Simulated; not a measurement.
GaP:

```
CELL_PARAMETERS angstrom
3.84172 0.00000 0.00000
-1.92086 3.32703 0.00000
0.00000 0.00000 6.33293
ATOMIC_POSITIONS crystal
Ga 0.33333 0.66667 0.00005
Ga 0.66667 0.33333 0.50005
P 0.33333 0.66667 0.37395
P 0.66667 0.33333 0.87395
```

Measurements of this composition are mostly on another form, of space group No. 216.

- Program: an electronic-structure code
- Task: relaxation of cell and atoms
- Functional: PBEsol
- Dispersion: D3(BJ)
- Potentials or basis: built-in PAW
- Cutoff: 420 eV (not typed: the program's choice for these potentials)
- k mesh: 8 × 8 × 4
- Occupations: fermi-dirac, width 0.05 eV
- Spin: no spin polarisation

At the start: volume 20.24 Å³/atom.

Task: Where does the relaxation end?

Result: It ends after 5 steps and the volume is 19.57 Å³/atom (-3.3 %); space group P6_3mc (No. 186, to 0.05 Å).

Step by step:
```
step  energy change (eV)  largest force (eV/Å)  volume (Å³)
   1              0.0000                0.0042        80.94
   2             -0.0225                0.0014        79.02
   3             -0.0246                0.0004        78.25
   4             -0.0246                0.0002        78.29
   5             -0.0240                0.0002        78.29
```

Final structure:
```cif
data_structure
_symmetry_space_group_name_H-M 'P 1'
_symmetry_Int_Tables_number 1
_cell_length_a 3.7991
_cell_length_b 3.7991
_cell_length_c 6.2634
_cell_angle_alpha 90.000
_cell_angle_beta 90.000
_cell_angle_gamma 120.000
_cell_volume 78.29
loop_
_atom_site_label
_atom_site_type_symbol
_atom_site_fract_x
_atom_site_fract_y
_atom_site_fract_z
_atom_site_occupancy
Ga1 Ga 0.33333 0.66667 0.00012 1
Ga2 Ga 0.66667 0.33333 0.50012 1
P1 P 0.33333 0.66667 0.37388 1
P2 P 0.66667 0.33333 0.87388 1
```

Caveat: the plane-wave basis is chosen anew once the cell has moved, so the energies of steps on either side of that aren't comparable; the PAW data sets come from PBE, with cores solved anew for the run's functional, which leaves a small shift of forces and pressure.

Cost: the PBEsol+D3(BJ) cell relaxation behind this (4 atoms in its input) needed 12 s (wall time) on 2 threads of Arm Neoverse V1, with a peak memory of 0.34 GiB. Launch command: `dft run input.yaml --threads 2 --pin off --max-ram 5120MiB --backend cpu --events-out ev --progress --plain --runs-dir out`. The host was shared, and the program was a development build.
